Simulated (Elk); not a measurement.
**Density of states of ZrSi**

```yaml
crystal:
  lattice:
    - [1.88569, -4.97360, 0.00000]
    - [1.88569, 4.97360, 0.00000]
    - [0.00000, 0.00000, 3.75684]
  atoms:
    - { symbol: Zr, position: [0.64515, 0.35485, 0.75000] }
    - { symbol: Zr, position: [0.35485, 0.64515, 0.25000] }
    - { symbol: Si, position: [0.92185, 0.07815, 0.75000] }
    - { symbol: Si, position: [0.07815, 0.92185, 0.25000] }
```

The cell is the one relaxed in the Materials Project (mp-11322), not relaxed further here; entries there can be hypothetical.

Theory: DFT, PBE, all-electron APW+lo, Dirac cores, scalar-relativistic bands (Elk 11.2.3 with local patches).

Numerical set-up: a Γ-centred 8×8×8 k mesh, Fermi–Dirac smearing of 0.0544 eV, R·Kmax = 8 on the mean sphere radius, lmax = 10, no spin polarisation; Elk's stock basis has no local orbital for empty d or f shells, so empty levels can lie too high; no run of a second program bears this one out, and levels, gaps and moments can depend on Elk's basis and start.

States per eV and cell, averaged over 0.6 eV, from -5.5 to 3.5 eV, with energies (bin centres) from the Fermi level; empty bins are left out. The partial columns, the largest 5 alone, are parts inside the muffin-tin spheres by angular momentum, or the part between the spheres (interstitial), summed over atoms of an element.

```tsv
E (eV)	total	interstitial	Zr d	Si p	Si s	Si d
-5.3	0.54	0.30	0.04	0.11	0.03	0.00
-4.8	1.67	0.92	0.15	0.38	0.06	0.01
-4.2	1.97	1.03	0.24	0.49	0.05	0.01
-3.6	2.40	1.21	0.36	0.63	0.04	0.02
-3.0	3.39	1.70	0.62	0.82	0.04	0.03
-2.4	2.97	1.47	0.71	0.60	0.02	0.04
-1.9	2.03	1.02	0.67	0.22	0.01	0.04
-1.3	3.05	1.47	1.20	0.20	0.01	0.08
-0.7	1.87	0.83	0.84	0.10	0.01	0.06
-0.1	1.07	0.43	0.52	0.06	0.01	0.04
0.5	1.90	0.73	0.91	0.11	0.02	0.07
1.0	2.27	0.83	1.13	0.14	0.03	0.08
1.6	2.60	0.88	1.35	0.14	0.06	0.09
2.2	3.71	1.14	2.04	0.20	0.11	0.11
2.8	4.14	1.15	2.45	0.20	0.12	0.09
3.3	3.58	0.96	2.02	0.20	0.18	0.07
```

Which of the resolved shells contributes most within 0.3 eV of the Fermi level?

Zr d, with 48 % of all states there; Si p follows with 6 %.

Where is the centre of the filled Zr d states between -15 eV and the top of the filled states?

-2.33 eV from the Fermi level.

Cost: the Elk run behind this (4 atoms in its input) took 1.9 min (wall time) on one thread (processor not recorded).
